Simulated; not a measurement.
# BW2 (I4/mcm): further runs

Aim: see how the results for BW2 move with the level of theory and the settings. Levels: LDA, PBE, PBEsol. Tasks: band structure.

Program: an electronic-structure code. These are calculated values, not measurements. Logs are shortened: lines on timing, memory, paths and dates and some standing lists are left out, and cuts for length are marked.

## 1. The structure

It takes space group I4/mcm (No. 140, tetragonal). Conventional cell: a = 5.568 Å, b = 5.568 Å, c = 4.744 Å, α = 90.00°, β = 90.00°, γ = 90.00°. W (site symmetry m2m) has 4 B at 2.38 Å and 3 W at 2.66 to 2.69 Å as nearest neighbours. Around B (site symmetry 422) lie 2 B at 2.37 Å and 8 W at 2.38 Å.

## 2. Band structure, LDA

input.yaml reads:

```yaml
crystal:
  lattice:
    - [-2.784, 2.784, 2.372]
    - [2.784, -2.784, 2.372]
    - [2.784, 2.784, -2.372]
  atoms:
    - { symbol: W, position: [0.8308, 0.6692, 0.5] }
    - { symbol: W, position: [0.3308, 0.8308, 0.1616] }
    - { symbol: W, position: [0.1692, 0.3308, 0.5] }
    - { symbol: W, position: [0.6692, 0.1692, 0.8384] }
    - { symbol: B, position: [0.75, 0.75, 0.0] }
    - { symbol: B, position: [0.25, 0.25, 0.0] }
hamiltonian:
  xc: lda
  pseudopotentials: { kind: paw }
kpoints:
  mp_grid: { grid: [5, 5, 5] }
  band_path:
    path:
      - [[0.0, 0.0, 0.0], [0.0, 0.0, 0.5], [-0.5, 0.5, 0.5], [0.0, 0.0, 0.0], [0.4314808966, 0.4314808966, -0.4314808966], [0.25, 0.25, 0.25], [0.0, 0.5, 0.0], [-0.4314808966, 0.5685191034, 0.4314808966], [-0.5, 0.5, 0.5]]
      - [[0.0, 0.0, 0.5], [0.25, 0.25, 0.25]]
    npoints: 14
scf:
  occupations: { method: fermi_dirac, width: 0.05 }
  n_extra_bands: 15
output:
  forces: true
  stress: true
  eigenvalues: true
  fatbands: true
```

Potentials or basis: built-in PAW.

Run with:

```console
> dft run input.yaml --threads 2 --pin off --max-ram 5632MiB --backend cpu --events-out ev --progress --plain --runs-dir out
```

Output:

```text
Warning: RAYON_NUM_THREADS=2 ignored (pool sized by the plan → 2); use --threads N
scf.n_extra_bands = 15 over 31 filled bands (N_el = 62.0): the run solves 46 bands
Engine: dft, aarch64-unknown-linux-gnu
Pseudopotentials: kind: paw
Pseudopotential: W, paw, valence charge 14, recommended cutoff 420 eV (normal), W.paw
Pseudopotential: B, paw, valence charge 3, recommended cutoff 420 eV (normal), B.paw
Functional definition: SPW92
  exchange = slater_x
  correlation = pw_c
Crystal: 6 atoms, lattice volume = 73.538 Å³
Basis set: ecut = 420 eV, 1463 PW (Γ)
Bands: 46, of which v1, the nominal top of the filled ones, is band 31 counted from 1 (30 counted from 0)
Symmetry: 16 space group operations
Space group: I4/mcm (ITA 140), of the structure as read, at distance tolerance 4.2e-5 Å
k-points: 18 of 125
Non-local potential: W, projectors of the file, l = 0: 3, l = 1: 2, l = 2: 2, l = 3: 1
Non-local potential: B, projectors of the file, l = 0: 2, l = 1: 2, l = 2: 1
PAW form: soft (Blöchl's): semilocal exchange-correlation on the pseudo side does not see the compensation charge
PAW frozen core: W, regenerated for the run's functional, and the local potential with it (the file was generated under x = pbe(κ = 0.804, μ = 0.2195149727645171), c = pbe(β = 0.06672455060314922))
PAW frozen core: B, regenerated for the run's functional, and the local potential with it (the file was generated under x = pbe(κ = 0.804, μ = 0.2195149727645171), c = pbe(β = 0.06672455060314922))
PAW one-centre angular grid: W, 590 points (default); XC on 64 Gauss nodes
PAW one-centre angular grid: B, 110 points (default); XC on 64 Gauss nodes
Initial density: superposition of atomic densities (neutral atoms: chi_scale 0, normalization atom), corrected by the library's trained network
Initial wavefunctions: pseudopotential atomic-orbital guess
Functional: x = slater, c = lda
SCF iter   1: F=—  HF=-40820.647003 eV  |F-HF|=—  |Δ(HF+E_count)|=         —  Δρ=7.58e-3  dr2=4.98e-2  ethr=1.77e-3  ⟨swp⟩=5.6  Hψ=3329  notcnv=0  defer=58
preconditioner: auto → Kerker (q_TF=auto, 2.652 Å⁻¹)  [metal: Δε(μ)=0.006 eV  Ē_g=8.596 eV  σ=0.050 eV  W_gap=0.03  n_scr=18 (ndim 8)  ℏωp=23.7 eV  f_vac=0.000  D(μ)=3.19/eV (n_scr^D=18)]
SCF iter   2: F=—  HF=-40820.639301 eV  |F-HF|=—  |Δ(HF+E_count)|=   7.70e-3  Δρ=4.57e-3  dr2=1.91e-2  ethr=8.03e-5  ⟨swp⟩=1.0  Hψ=972  notcnv=0  defer=72
SCF iter   3: F=—  HF=-40820.634582 eV  |F-HF|=—  |Δ(HF+E_count)|=   4.72e-3  Δρ=3.81e-4  dr2=1.05e-4  ethr=3.08e-5  ⟨swp⟩=2.0  Hψ=1003  notcnv=0  defer=72
SCF iter   4: F=—  HF=-40820.634551 eV  |F-HF|=—  |Δ(HF+E_count)|=   3.14e-5  Δρ=7.28e-5  dr2=2.18e-6  ethr=1.69e-7  ⟨swp⟩=2.6  Hψ=1242  notcnv=0  defer=72
SCF iter   5: F=—  HF=-40820.634551 eV  |F-HF|=—  |Δ(HF+E_count)|=   6.86e-7  Δρ=1.42e-5  dr2=1.78e-7  ethr=3.52e-9  ⟨swp⟩=2.1  Hψ=1049  notcnv=0  defer=72
SCF iter   6: F=-40820.634551 eV  HF=-40820.634551 eV  |F-HF|=1.60e-9  |Δ(HF+E_count)|=   5.78e-8  Δρ=2.34e-6  dr2=3.28e-9  ethr=1.61e-10  ⟨swp⟩=9.3  Hψ=3322  notcnv=0
SCF 1 converged in 6 iterations: F = -40820.634551 eV  dr2 = 3.28e-9
NSCF: frozen V_eff on 128 k-points
SCF converged after 6 iterations
Free energy (F): -40820.634551 eV
Harris-Foulkes:  -40820.634551 eV  (|F-HF|=1.60e-9)
Internal energy: -40820.607673 eV  (E = F + TS)
E sigma→0 (E₀):  -40820.621112 eV
Entropy (-TS):   -0.026879 eV (-4.480 meV/atom)
Fermi energy:    21.386672 eV
--- Per-component energies (eV) ---
  E_band       = -312.580448
  E_kinetic    = 1905.134545
  E_local      = -2560.174912  (includes V_loc(G=0)·N_el)
  E_nonlocal   = 46.775983
  E_hartree    = 929.654771
  E_xc         = -1127.549679
  E_vxc        = -1036.250932  (∫ρ·V_xc dr)
  E_paw        = -33383.700762  (= ΣΔE_a)
  E_vpaw       = -527.375583  (= ΣTr[D̂ρ^β])
  E_aug_tail   = -0.000240  (compensation charges beyond the density's cutoff)
  E_ewald      = -6631.971659
  E_core_change = 1.224280  (= ΣΔE_core)
  E_smearing   = -0.026879  (= −TS)
  E_closure    = -0.000000  (closes the sum)
  Σ components = -40820.634551   (vs F -40820.634551, Δ=0.00e0)
--- Forces (eV/Å), atoms counted from 1 ---
  atom   1  W     -0.08365137     0.08365137     0.00000000
  atom   2  W      0.08365137     0.08365137     0.00000000
  atom   3  W      0.08365137    -0.08365137     0.00000000
  atom   4  W     -0.08365137    -0.08365137     0.00000000
  atom   5  B     -0.00000000     0.00000000     0.00000000
  atom   6  B      0.00000000     0.00000000     0.00000000
  max |Σ_I F_I| component: 4.86e-17 eV/Å
--- Stress (GPa, compression-positive) ---
       -9.836873       0.000000       0.000000
        0.000000      -9.836873       0.000000
        0.000000      -0.000000      -8.003864
  P = ⅓ Tr σ = -9.2259 GPa (-92.259 kbar)
--- Band table (eV; the first three rows and the last of 18) ---
  k-point 0: bands = ["-52.6798", "-52.5942", "-52.5206", "-52.5206", "-17.2642", "-17.2376", "-17.2376", "-17.1675", "-17.1675", "-17.0431", "-16.9851", "-16.7332", "-16.6628", "-16.3537", "-16.3249", "-16.3249", "9.2275", "13.1829", "15.4981", "16.6830", "16.6830", "16.8514", "17.1406", "17.9429", "17.9429", "18.1775", "18.1775", "18.6830", "19.9426", "20.3171", "21.4231", "22.1327", "22.1327", "22.7962", "23.7986", "23.7986", "24.7936", "27.0399", "27.0399", "27.2040", "27.2177", "27.3539", "27.3539", "27.7854", "28.6646", "28.9645"]
  k-point 1: bands = ["-52.6683", "-52.5958", "-52.5307", "-52.5206", "-17.2797", "-17.2740", "-17.2382", "-17.1631", "-17.1508", "-16.9864", "-16.9100", "-16.7866", "-16.6044", "-16.4174", "-16.3671", "-16.3318", "9.6996", "13.4796", "14.8109", "15.8622", "16.8313", "17.3183", "17.4008", "17.6705", "17.7471", "17.9913", "18.3221", "18.4707", "20.2018", "20.5001", "21.3497", "21.3624", "21.4765", "23.5690", "23.9088", "24.7033", "25.0464", "25.7548", "26.4138", "26.4791", "26.7005", "27.1967", "27.8342", "28.7746", "28.7852", "28.8891"]
  k-point 2: bands = ["-52.6453", "-52.5967", "-52.5531", "-52.5207", "-17.3372", "-17.2390", "-17.1887", "-17.1342", "-17.0961", "-16.9765", "-16.9147", "-16.8453", "-16.5309", "-16.4977", "-16.4118", "-16.3484", "10.7889", "13.7209", "14.1899", "15.2233", "16.2695", "16.5772", "17.1603", "17.5340", "17.7367", "18.0194", "18.5825", "19.0616", "20.3973", "20.7045", "20.9186", "21.4841", "21.4964", "22.7854", "24.1130", "25.2571", "25.3079", "25.5815", "25.7652", "26.0491", "26.4806", "26.5303", "27.9507", "28.9608", "29.1468", "30.3225"]
  k-point 17: bands = ["-52.6088", "-52.5975", "-52.5655", "-52.5444", "-17.5228", "-17.3333", "-17.2564", "-17.0694", "-17.0683", "-16.9458", "-16.7365", "-16.7015", "-16.4997", "-16.4864", "-16.4571", "-16.4306", "12.0628", "13.7527", "14.5244", "14.5312", "15.2579", "16.4359", "17.1351", "17.7087", "17.9259", "18.6794", "18.6879", "18.8811", "19.6272", "20.3440", "20.7403", "21.3766", "22.1129", "22.2844", "22.8203", "23.2811", "24.2104", "24.4954", "24.5452", "25.5257", "27.0305", "27.9807", "28.1440", "29.8650", "30.6089", "31.1002"]
```

Wall time 18 s (2 threads of Arm Neoverse N1, shared host); peak memory 0.43 GiB.

Results:

```yaml
Free_energy: -40820.6346 eV
Pressure: -9.2 GPa
Largest_force: 0.118 eV/Å
Band_gap_on_the_k_mesh: none (metal or under the smearing width)
```

Forces in eV/Å, atoms in the order of the input:
```
W   -0.084  0.084  0.000
W    0.084  0.084  0.000
W    0.084 -0.084  0.000
W   -0.084 -0.084  0.000
B    0.000  0.000  0.000
B    0.000  0.000  0.000
```

Levels at the corners of the path, in eV from the Fermi level:
| point | band 27 | band 28 | band 29 | band 30 | band 31 | band 32 | band 33 | band 34 | band 35 | band 36 |
| --- | --- | --- | --- | --- | --- | --- | --- | --- | --- | --- |
| Γ | -3.21 | -2.70 | -1.44 | -1.07 | 0.04 | 0.75 | 0.75 | 1.41 | 2.41 | 2.41 |
| X | -2.75 | -2.17 | -1.20 | -0.52 | -0.51 | 0.37 | 0.41 | 0.75 | 2.80 | 3.84 |
| M | -1.89 | -1.88 | -1.88 | -1.82 | -1.04 | 0.06 | 0.06 | 0.19 | 1.43 | 2.59 |
| Γ | -3.21 | -2.70 | -1.44 | -1.07 | 0.04 | 0.75 | 0.75 | 1.41 | 2.41 | 2.41 |
| Z | -2.16 | -1.85 | -1.85 | -1.30 | -0.84 | -0.34 | -0.34 | 0.59 | 0.93 | 3.01 |
| P | -3.17 | -3.17 | -2.02 | -2.02 | 0.12 | 0.12 | 1.48 | 1.48 | 2.61 | 2.61 |
| N | -2.88 | -2.88 | -1.63 | -1.63 | 0.31 | 0.31 | 1.94 | 1.94 | 2.53 | 2.53 |
| Z1 | -2.16 | -1.85 | -1.85 | -1.30 | -0.84 | -0.34 | -0.34 | 0.59 | 0.93 | 3.01 |
| M | -1.89 | -1.88 | -1.88 | -1.82 | -1.04 | 0.06 | 0.06 | 0.19 | 1.43 | 2.59 |
| X | -2.75 | -2.17 | -1.20 | -0.52 | -0.51 | 0.37 | 0.41 | 0.75 | 2.80 | 3.84 |
| P | -3.17 | -3.17 | -2.02 | -2.02 | 0.12 | 0.12 | 1.48 | 1.48 | 2.61 | 2.61 |

Caveat: spin-orbit coupling is left out, which moves the levels of the heavy elements; the PAW data sets come from PBE, with cores solved anew for the run's functional, which leaves a small shift of forces and pressure.

## 3. Band structure, PBE

input.yaml, as its differences from that of step 2:

```diff
@@ -13,3 +13,3 @@
 hamiltonian:
-  xc: lda
+  xc: pbe
   pseudopotentials: { kind: paw }
@@ -29,2 +29,2 @@
   eigenvalues: true
-  fatbands: true
+  fatbands: false
```

Potentials or basis: built-in PAW.

Run with:

```console
> dft run input.yaml --threads 2 --pin off --max-ram 5632MiB --backend cpu --events-out ev --progress --plain --runs-dir out
```

Output:

```text
Warning: RAYON_NUM_THREADS=2 ignored (pool sized by the plan → 2); use --threads N
scf.n_extra_bands = 15 over 31 filled bands (N_el = 62.0): the run solves 46 bands
[... 4 set-up lines as earlier in the session ...]
Functional definition: PBE
  parameter kappa = 0.804
  parameter beta = 0.06672455060314922
  exchange = pbe_x(kappa = kappa, mu = beta*pi^2/3)
  correlation = pbe_c(beta = beta)
Crystal: 6 atoms, lattice volume = 73.538 Å³
Basis set: ecut = 420 eV, 1463 PW (Γ), exchange–correlation on 64×64×64 points (8 copies of the dense FFT grid, shifted against one another)
Bands: 46, of which v1, the nominal top of the filled ones, is band 31 counted from 1 (30 counted from 0)
[... 2 set-up lines as earlier in the session ...]
k-points: 18 of 125
[... 7 set-up lines as earlier in the session ...]
Functional: x = pbe(κ = 0.804, μ = 0.2195149727645171), c = pbe(β = 0.06672455060314922)
SCF iter   1: F=—  HF=-41852.718978 eV  |F-HF|=—  |Δ(HF+E_count)|=         —  Δρ=5.22e-3  dr2=1.03e-2  ethr=1.77e-3  ⟨swp⟩=5.4  Hψ=3359  notcnv=0  defer=54
preconditioner: auto → Kerker (q_TF=auto, 2.652 Å⁻¹)  [metal: Δε(μ)=0.029 eV  Ē_g=8.672 eV  σ=0.050 eV  W_gap=0.15  n_scr=18 (ndim 8)  ℏωp=23.7 eV  f_vac=0.000  D(μ)=3.07/eV (n_scr^D=18)]
SCF iter   2: F=—  HF=-41852.718527 eV  |F-HF|=—  |Δ(HF+E_count)|=   4.52e-4  Δρ=3.09e-3  dr2=3.78e-3  ethr=1.66e-5  ⟨swp⟩=1.0  Hψ=972  notcnv=0  defer=65
SCF iter   3: F=—  HF=-41852.718321 eV  |F-HF|=—  |Δ(HF+E_count)|=   2.06e-4  Δρ=2.29e-4  dr2=2.44e-5  ethr=6.09e-6  ⟨swp⟩=2.3  Hψ=942  notcnv=0  defer=65
SCF iter   4: F=—  HF=-41852.718325 eV  |F-HF|=—  |Δ(HF+E_count)|=   4.37e-6  Δρ=4.03e-5  dr2=7.68e-7  ethr=3.93e-8  ⟨swp⟩=2.2  Hψ=1058  notcnv=0  defer=65
iter 5 did not close the SCF: its close was put off for the readings that it lacked (scf_convergence_deferred on its scf_iter line)
SCF iter   5: F=-41852.718325 eV  HF=-41852.718325 eV  |F-HF|=1.34e-8  |Δ(HF+E_count)|=   4.71e-8  Δρ=7.75e-6  dr2=3.69e-8  ethr=1.24e-9  ⟨swp⟩=2.3  Hψ=1023  notcnv=0  defer=65
SCF iter   6: F=-41852.718325 eV  HF=-41852.718325 eV  |F-HF|=4.87e-10  |Δ(HF+E_count)|=   5.22e-9  Δρ=1.11e-6  dr2=9.28e-10  ethr=5.95e-11  ⟨swp⟩=7.3  Hψ=3206  notcnv=0
SCF 1 converged in 6 iterations: F = -41852.718325 eV  dr2 = 9.28e-10
NSCF: frozen V_eff on 128 k-points
SCF converged after 6 iterations
Free energy (F): -41852.718325 eV
Harris-Foulkes:  -41852.718325 eV  (|F-HF|=4.87e-10)
Internal energy: -41852.692864 eV  (E = F + TS)
E sigma→0 (E₀):  -41852.705595 eV
Entropy (-TS):   -0.025461 eV (-4.244 meV/atom)
Fermi energy:    21.744640 eV
--- Per-component energies (eV) ---
  E_band       = -293.140328
  E_kinetic    = 1903.946470
  E_local      = -2530.904711  (includes V_loc(G=0)·N_el)
  E_nonlocal   = 22.444709
  E_hartree    = 926.721656
  E_xc         = -1135.647032
  E_vxc        = -1036.259928  (∫ρ·V_xc dr)
  E_paw        = -34407.282068  (= ΣΔE_a)
  E_vpaw       = -505.810053  (= ΣTr[D̂ρ^β])
  E_aug_tail   = -0.000229  (compensation charges beyond the density's cutoff)
  E_ewald      = -6631.971659
  E_smearing   = -0.025461  (= −TS)
  E_closure    = 0.000000  (closes the sum)
  Σ components = -41852.718325   (vs F -41852.718325, Δ=0.00e0)
--- Forces (eV/Å), atoms counted from 1 ---
  atom   1  W     -0.10314027     0.10314027    -0.00000000
  atom   2  W      0.10314027     0.10314027     0.00000000
  atom   3  W      0.10314027    -0.10314027    -0.00000000
  atom   4  W     -0.10314027    -0.10314027     0.00000000
  atom   5  B     -0.00000000    -0.00000000     0.00000000
  atom   6  B     -0.00000000     0.00000000     0.00000000
  max |Σ_I F_I| component: 2.78e-17 eV/Å
--- Stress (GPa, compression-positive) ---
        4.206705       0.000000       0.000000
        0.000000       4.206705       0.000000
        0.000000       0.000000       5.972191
  P = ⅓ Tr σ = 4.7952 GPa (47.952 kbar)
--- Band table (eV; the first three rows and the last of 18) ---
  k-point 0: bands = ["-52.3506", "-52.2655", "-52.1921", "-52.1921", "-16.9489", "-16.9240", "-16.9240", "-16.8495", "-16.8495", "-16.7252", "-16.6708", "-16.4166", "-16.3510", "-16.0434", "-16.0124", "-16.0124", "9.4555", "13.4341", "15.7869", "17.0119", "17.0119", "17.1426", "17.4537", "18.2411", "18.2411", "18.4808", "18.4808", "18.9987", "20.2951", "20.6860", "21.7815", "22.5212", "22.5212", "23.1905", "24.1670", "24.1670", "25.1748", "27.4259", "27.4259", "27.5995", "27.6068", "27.7294", "27.7294", "28.0725", "29.0890", "29.2763"]
  k-point 1: bands = ["-52.3391", "-52.2670", "-52.2022", "-52.1922", "-16.9659", "-16.9573", "-16.9245", "-16.8450", "-16.8353", "-16.6687", "-16.5947", "-16.4698", "-16.2929", "-16.1048", "-16.0567", "-16.0193", "9.9236", "13.7291", "15.1027", "16.1685", "17.1381", "17.6371", "17.7323", "17.9808", "18.0741", "18.2765", "18.6201", "18.7822", "20.5544", "20.8609", "21.7083", "21.7368", "21.8551", "23.9727", "24.2846", "25.0847", "25.4286", "26.1139", "26.7988", "26.8616", "27.0219", "27.5803", "28.2220", "29.0985", "29.1411", "29.3113"]
  k-point 2: bands = ["-52.3162", "-52.2679", "-52.2245", "-52.1922", "-17.0232", "-16.9254", "-16.8721", "-16.8190", "-16.7782", "-16.6589", "-16.5998", "-16.5282", "-16.2178", "-16.1866", "-16.1011", "-16.0358", "10.9961", "14.0101", "14.4266", "15.5346", "16.5948", "16.9072", "17.4857", "17.8520", "18.0655", "18.3135", "18.8719", "19.3722", "20.7610", "21.0672", "21.2794", "21.8365", "21.8634", "23.1532", "24.5242", "25.6472", "25.6986", "25.9560", "26.1405", "26.4237", "26.7807", "26.9100", "28.3313", "29.3818", "29.4765", "30.7144"]
  k-point 17: bands = ["-52.2799", "-52.2687", "-52.2368", "-52.2158", "-17.2084", "-17.0156", "-16.9403", "-16.7553", "-16.7523", "-16.6290", "-16.4203", "-16.3870", "-16.1864", "-16.1733", "-16.1461", "-16.1198", "12.2530", "14.0631", "14.8111", "14.8362", "15.5061", "16.7679", "17.4164", "18.0308", "18.2348", "18.9918", "19.0146", "19.2302", "19.9644", "20.6784", "21.1040", "21.7568", "22.4805", "22.6566", "23.2206", "23.6424", "24.5822", "24.8483", "24.9184", "25.9055", "27.3890", "28.3550", "28.3986", "30.2768", "31.0008", "31.5612"]
```

It took 11 s on 2 threads of Arm Neoverse N1, shared host; peak memory 0.44 GiB.

What came out:

```yaml
Free_energy: -41852.7183 eV
Pressure: 4.8 GPa
Largest_force: 0.146 eV/Å
Band_gap_on_the_k_mesh: none (metal or under the smearing width)
```

Forces in eV/Å, atoms in the order of the input:
```
W   -0.103  0.103  0.000
W    0.103  0.103  0.000
W    0.103 -0.103  0.000
W   -0.103 -0.103  0.000
B    0.000  0.000  0.000
B    0.000  0.000  0.000
```

Levels at the corners of the path, in eV from the Fermi level:
| point | band 28 | band 29 | band 30 | band 31 | band 32 | band 33 | band 34 | band 35 |
| --- | --- | --- | --- | --- | --- | --- | --- | --- |
| Γ | -2.75 | -1.45 | -1.06 | 0.04 | 0.78 | 0.78 | 1.45 | 2.42 |
| X | -2.22 | -1.19 | -0.52 | -0.51 | 0.38 | 0.41 | 0.76 | 2.85 |
| M | -1.89 | -1.89 | -1.85 | -1.03 | 0.07 | 0.07 | 0.22 | 1.48 |
| Γ | -2.75 | -1.45 | -1.06 | 0.04 | 0.78 | 0.78 | 1.45 | 2.42 |
| Z | -1.86 | -1.86 | -1.29 | -0.90 | -0.34 | -0.34 | 0.62 | 0.97 |
| P | -3.19 | -2.06 | -2.06 | 0.13 | 0.13 | 1.51 | 1.51 | 2.62 |
| N | -2.90 | -1.70 | -1.70 | 0.31 | 0.31 | 1.96 | 1.96 | 2.55 |
| Z1 | -1.86 | -1.86 | -1.29 | -0.90 | -0.34 | -0.34 | 0.62 | 0.97 |
| M | -1.89 | -1.89 | -1.85 | -1.03 | 0.07 | 0.07 | 0.22 | 1.48 |
| X | -2.22 | -1.19 | -0.52 | -0.51 | 0.38 | 0.41 | 0.76 | 2.85 |
| P | -3.19 | -2.06 | -2.06 | 0.13 | 0.13 | 1.51 | 1.51 | 2.62 |

Caveat: spin-orbit coupling is left out, which moves the levels of the heavy elements.

(Continued in part 2 of 2.)
